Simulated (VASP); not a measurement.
# YAs (Fm-3m) in VASP: notebook

The runs below take YAs through relaxation of cell and atoms, relaxation of the atoms, single point, with rev-vdW-DF2, RPBE, LDA.

All numbers are computed with VASP 6.6.1; they aren't measurements. Logs are shortened: lines on timing, memory, paths and dates and some standing lists are left out, and cuts for length are marked.

## Step 1: The structure

It takes space group Fm-3m (No. 225, cubic). The conventional cell has a = 5.810 Å, b = 5.810 Å, c = 5.810 Å, α = 90.00°, β = 90.00°, γ = 90.00°. Y (site symmetry m-3m) is surrounded by 6 As at 2.90 Å. As (site symmetry m-3m) is surrounded by 6 Y at 2.90 Å.

## Step 2: Relaxation of cell and atoms, rev-vdW-DF2

INCAR

```
SYSTEM = YAs
AGGAC    = 0.0          
ALGO     = Fast           ! electronic algorithm
EDIFF    = 1E-6           ! SCF threshold, eV
EDIFFG   = -0.01          ! ionic threshold
ENCUT    = 600            ! plane-wave cutoff, eV
GGA      = MK             ! functional
IBRION   = 2              ! ionic algorithm
ISIF     = 3              ! what is computed and relaxed
ISMEAR   = -5             ! smearing method
LASPH    = .True.         ! aspherical terms in the spheres
LCHARG   = .False.        ! write CHGCAR
LREAL    = .False.        ! projectors in reciprocal space
LUSE_VDW = .True.       
LWAVE    = .False.        ! write WAVECAR
NELM     = 100            ! most SCF steps
NSW      = 60             ! ionic steps
PARAM1   = 0.1234       
PARAM2   = 0.711357     
PREC     = Accurate       ! precision mode
SIGMA    = 0.05           ! smearing width, eV
ZAB_VDW  = -1.8867
```

KPOINTS

```
k-points
0
Gamma
  8 8 8
  0 0 0
```

POSCAR

```
YAs
1.0
    0.0000000000      2.9050000000      2.9050000000
    2.9050000000      0.0000000000      2.9050000000
    2.9050000000      2.9050000000      0.0000000000
Y As
1 1
Direct
    0.5000000000      0.5000000000      0.5000000000
    0.0000000000      0.0000000000      0.0000000000
```

Potentials or basis: VASP PAW PBE potentials, release 64 (Y_sv, As).

Started as:

```console
cat potpaw_PBE.64/Y_sv/POTCAR potpaw_PBE.64/As/POTCAR > POTCAR
mpirun -np 1 vasp_std > vasp.out
```

OUTCAR:

```text
SYSTEM = YAs
   EDIFF = 1E-6
   EDIFFG = -0.01
   ENCUT = 600
   GGA = MK
   IBRION = 2
   ISIF = 3
   ISMEAR = -5
   LASPH = .True.
   LREAL = .False.
   NELM = 100
   NSW = 60
   PREC = Accurate

 ion  position               nearest neighbor table
   1  0.500  0.500  0.500-   2 2.90   2 2.90   2 2.90   2 2.90   2 2.90   2 2.90
   2  0.000  0.000  0.000-   1 2.90   1 2.90   1 2.90   1 2.90   1 2.90   1 2.90

  LATTYP: Found a face centered cubic cell.
 ALAT       =     5.8100000000

  Lattice vectors:

 A1 = (   0.0000000000,   2.9050000000,   2.9050000000)
 A2 = (   2.9050000000,   0.0000000000,   2.9050000000)
 A3 = (   2.9050000000,   2.9050000000,   0.0000000000)

Analysis of symmetry for initial positions (statically):
=====================================================================
 Subroutine PRICEL returns:
 Original cell was already a primitive cell.

 Routine SETGRP: Setting up the symmetry group for a
 face centered cubic supercell.

 Subroutine GETGRP returns: Found 48 space group operations
 (whereof 48 operations were pure point group operations)
 out of a pool of 48 trial point group operations.

The static configuration has the point symmetry O_h .

Analysis of symmetry for dynamics (positions and initial velocities):
=====================================================================
 Subroutine PRICEL returns:
 Original cell was already a primitive cell.

 Routine SETGRP: Setting up the symmetry group for a
 face centered cubic supercell.

 Subroutine GETGRP returns: Found 48 space group operations
 (whereof 48 operations were pure point group operations)
 out of a pool of 48 trial point group operations.

The dynamic configuration has the point symmetry O_h .

 Subroutine INISYM returns: Found 48 space group operations
 (whereof 48 operations are pure point group operations),
 and found     1 'primitive' translations

----------------------------------------------------------------------------------------

                                     Primitive cell

  volume of cell :      49.0307

  direct lattice vectors                    reciprocal lattice vectors
     0.000000000  2.905000000  2.905000000    -0.172117040  0.172117040  0.172117040
     2.905000000  0.000000000  2.905000000     0.172117040 -0.172117040  0.172117040
     2.905000000  2.905000000  0.000000000     0.172117040  0.172117040 -0.172117040

  length of vectors
     4.108290399  4.108290399  4.108290399     0.298115457  0.298115457  0.298115457

  position of ions in fractional coordinates (direct lattice)
     0.500000000  0.500000000  0.500000000
     0.000000000  0.000000000  0.000000000

  ion indices of the primitive-cell ions
   primitive index   ion index
                 1           1
                 2           2

----------------------------------------------------------------------------------------

 KPOINTS: k-points

Automatic generation of k-mesh.
 Grid dimensions read from file:
 generate k-points for:    8    8    8

 Generating k-lattice:

  Cartesian coordinates                     Fractional coordinates (reciprocal lattice)
    -0.021514630  0.021514630  0.021514630     0.125000000  0.000000000  0.000000000
     0.021514630 -0.021514630  0.021514630     0.000000000  0.125000000  0.000000000
     0.021514630  0.021514630 -0.021514630     0.000000000  0.000000000  0.125000000

  Length of vectors
     0.037264432  0.037264432  0.037264432

  Shift w.r.t. Gamma in fractional coordinates (k-lattice)
     0.000000000  0.000000000  0.000000000

 TETIRR: Found     76 inequivalent tetrahedra from     3072

 Subroutine IBZKPT returns following result:
 ===========================================

 Found     29 irreducible k-points:

 Following reciprocal coordinates:
            Coordinates               Weight
  0.000000  0.000000  0.000000      1.000000
  0.125000  0.000000  0.000000      8.000000
  0.250000  0.000000  0.000000      8.000000
  0.375000  0.000000  0.000000      8.000000
  0.500000  0.000000  0.000000      4.000000
  0.125000  0.125000  0.000000      6.000000
[... 16 lines left out ...]
  0.500000  0.250000  0.125000     48.000000
 -0.375000  0.250000  0.125000     24.000000
 [... further k-points ...]
   k-points           NKPTS =     29   k-points in BZ     NKDIM =     29   number of bands    NBANDS=     12
   number of dos      NEDOS =    301   number of ions     NIONS =      2
   total plane-waves  NPLWV =  46656
   dimension x,y,z NGX =    36 NGY =   36 NGZ =   36
   dimension x,y,z NGXF=    72 NGYF=   72 NGZF=   72
   ions per type =               1   1
   NGX,Y,Z   is equivalent  to a cutoff of  14.57, 14.57, 14.57 a.u.
   NGXF,Y,Z  is equivalent  to a cutoff of  29.14, 29.14, 29.14 a.u.
 SYSTEM =  YAs
   PREC   = accura    normal or accurate (medium, high low for compatibility)
   ISTART =      0    job   : 0-new  1-cont  2-samecut
   ICHARG =      2    charge: 1-file 2-atom 10-const
   ISPIN  =      1    spin polarized calculation?
   LNONCOLLINEAR =      F non collinear calculations
   LSORBIT =      F    spin-orbit coupling
   LASPH  =      T    aspherical Exc in radial PAW
   ENCUT  =  600.0 eV  44.10 Ry    6.64 a.u.   8.21  8.21  8.21*2*pi/ulx,y,z
   NELM   =    100;   NELMIN=  2; NELMDL= -5     # of ELM steps
   EDIFF  = 0.1E-05   stopping-criterion for ELM
   LREAL  =      F    real-space projection
   EDIFFG = -.1E-01   stopping-criterion for IOM
   NSW    =     60    number of steps for IOM
   IBRION =      2    ionic relax: 0-MD 1-quasi-New 2-CG
   NFREE  =      1    steps in history (QN), initial steepest desc. (CG)
   ISIF   =      3    stress and relaxation
   ISYM   =      2    0-nonsym 1-usesym 2-fastsym
   POTIM  = 0.5000    time-step for ionic-motion
   TEBEG  =    0.0;   TEEND  =   0.0 temperature during run
   PSTRESS=    0.0 pullay stress
   NELECT =      16.0000    total number of electrons
   NUPDOWN=      -1.0000    fix difference up-down
   EMIN   =  10.00;   EMAX   =-10.00  energy-range for DOS
   EFERMI =   0.00;   METHOD = LEGACY
   ISMEAR =    -5;   SIGMA  =   0.05  broadening in eV -4-tet -1-fermi 0-gaus
   EFERMI_NEDOS =   21; number of points for ismear=-14 and -15
   IALGO  =     68    algorithm
   IMIX   =      4    mixing-type and parameters
     AMIX     =   0.40;   BMIX     =  1.00
     AMIX_MAG =   1.60;   BMIX_MAG =  1.00
  volume/ion in A,a.u.               =      24.52       165.44
  Fermi-wavevector in a.u.,A,eV,Ry     =   1.127090  2.129892 17.283922  1.270332
  Thomas-Fermi vector in A             =   2.263775
   LORBIT       =      0    0 simple, 1 ext, 2 COOP (PROOUT), +10 PAW based schemes
   GGA     = MK    functional components
   LHFCALC =     F    Hartree Fock is set to
   AEXX    =    0.0000 exact exchange contribution
   IVDW_NL    =     1    kernel type
   BPARAM     = 6.3000
   IVDW    =     0    specifies the selected vdW correction
   LEPSILON=     F    determine dielectric tensor
   LRPA    =     F    only Hartree local field effects (RPA)
 conjugate gradient relaxation of ions
 non-spin polarized calculation
 RMM-DIIS sequential band-by-band and
 Fermi weights with tetrahedron method with Bloechl corrections
  energy-cutoff  :      600.00
  volume of cell :       49.03
 maximum number of plane-waves:      1660
 NGX is ok and might be reduce to    36
   NGX = 17   NGY = 17   NGZ = 17

--------------------------------------- Ionic step        1  -------------------------------------------

 number of electron      16.0000000 magnetization

 Free energy of the ion-electron system (eV)
  ---------------------------------------------------
  ext. energy  EPLUGINS =         0.00000000
  ---------------------------------------------------
  free energy    TOTEN  =       -10.87753290 eV

  energy without entropy =      -10.87753290  energy(sigma->0) =      -10.87753290

------------------------ aborting loop because EDIFF is reached ----------------------------------------

  FORCE on cell =-STRESS in cart. coord.  units (eV):
  Direction    XX          YY          ZZ          XY          YZ          ZX
  --------------------------------------------------------------------------------------
  -------------------------------------------------------------------------------------
  Total       -0.1789170     -0.1789170     -0.1789170     -0.0000000     -0.0000000      0.0000000
  in kB       -5.8464698     -5.8464698     -5.8464698     -0.0000000     -0.0000000      0.0000000
  external PRESSURE =      -5.8464698 kB  Pullay stress =       0.0000000 kB
[... 99 lines left out ...]
Total vdW correction in eV:      2.2473567

--------------------------------------- Ionic step        4  -------------------------------------------

 number of electron      16.0000000 magnetization

 Free energy of the ion-electron system (eV)
  ---------------------------------------------------
  ext. energy  EPLUGINS =         0.00000000
  ---------------------------------------------------
  free energy    TOTEN  =       -10.87845706 eV

  energy without entropy =      -10.87845706  energy(sigma->0) =      -10.87845706

 E-fermi :   4.0048     XC(G=0): -10.0550

 val. band max:        4.5140131768   @ k =   0.0000   0.0000   0.0000
 cond. band min:       3.7614798356   @ k =   0.3750   0.3750   0.0000
 fundamental gap:     -0.7525333412
 Fermi energy:         4.0047659792

 k-point     1 :       0.0000    0.0000    0.0000
  band No.  band energies     occupation
      1     -38.4023      2.00000
      2     -18.3497      2.00000
      3     -18.3497      2.00000
      4     -18.3497      2.00000
      5      -6.9600      2.00000
      6       4.5140      1.52672
      7       4.5140     -0.15964
      8       4.5140     -0.15964
      9       5.3857      0.00000
     10       5.3857      0.00000
     11       5.3857      0.00000
     12       6.1574      0.00000
[... 331 lines left out ...]
 k-point    24 :      -0.3750    0.2500    0.1250
  band No.  band energies     occupation
      1     -38.3872      2.00000
      2     -18.5258      2.00000
      3     -18.4167      2.00000
      4     -18.3836      2.00000
      5      -5.6427      2.00000
      6       0.3382      2.00000
      7       1.8082      2.00000
      8       2.1669      2.00000
      9       6.8467      0.00000
     10       7.0060      0.00000
     11       8.0565      0.00000
     12       9.2161      0.00000

 [... further k-points ...]

------------------------ aborting loop because EDIFF is reached ----------------------------------------

  FORCE on cell =-STRESS in cart. coord.  units (eV):
  Direction    XX          YY          ZZ          XY          YZ          ZX
  --------------------------------------------------------------------------------------
  -------------------------------------------------------------------------------------
  Total       -0.0004811     -0.0004811     -0.0004811      0.0000000      0.0000000      0.0000000
  in kB       -0.0158365     -0.0158365     -0.0158365      0.0000000      0.0000000      0.0000000
  external PRESSURE =      -0.0158365 kB  Pullay stress =       0.0000000 kB
[... 17 lines left out ...]
  FREE ENERGIE OF THE ION-ELECTRON SYSTEM (eV)
  ---------------------------------------------------
  free  energy   TOTEN  =       -10.8784570581 eV

  energy  without entropy=      -10.8784570581  energy(sigma->0) =      -10.87845706

Total vdW correction in eV:      2.2493517

 reached required accuracy - stopping structural energy minimisation
```

Wall time 6.8 min (1 thread of Intel Xeon Platinum 8559C (Emerald Rapids), shared host); peak memory 0.48 GiB.

Results:

```
Free energy                            : -10.8785 eV
Relaxed volume                         : 24.34 Å³/atom
Relaxed cell                           : a = 4.098 Å, b = 4.098 Å, c = 4.098 Å, α = 60.00°, β = 60.00°, γ = 60.00°
Space group after relaxing (to 0.05 Å) : Fm-3m (No. 225)
Energy gained by relaxing              : 0.5 meV/atom
Ionic steps                            : 4
Pressure after relaxing                : 0.0 GPa
Band gap on the k mesh                 : none (metal or under the smearing width)
```

The path:
```csv
step,energy change (eV),largest force (eV/Å),pressure (GPa),volume (Å³)
1,0.0000,0.0000,-0.58,49.03
2,-0.0008,0.0000,0.46,48.40
3,-0.0010,0.0000,0.15,48.58
4,-0.0009,0.0000,0.00,48.67
```

Final structure:
```
CELL_PARAMETERS angstrom
0.00000 2.89792 2.89792
2.89792 0.00000 2.89792
2.89792 2.89792 0.00000
ATOMIC_POSITIONS crystal
Y 0.50000 0.50000 0.50000
As 0.00000 0.00000 0.00000
```

Levels at points of the mesh, in eV from the Fermi level:
```tsv
k point	band 4	band 5	band 6	band 7	band 8	band 9	band 10	band 11	band 12
(0.00, 0.00, 0.00)	-22.35	-10.96	0.51	0.51	0.51	1.38	1.38	1.38	2.15
(0.50, 0.00, 0.00)	-22.37	-9.53	-4.31	-2.00	-2.00	3.68	3.68	3.78	4.04
(0.50, 0.50, 0.00)	-22.42	-10.01	-2.76	-0.71	-0.71	-0.44	3.17	4.23	4.44
```

Caveat: the PAW data sets were made with another functional, which shifts forces and pressure a little; tetrahedron occupations give inexact forces and stress in metals.

[end of part 1 of 2]
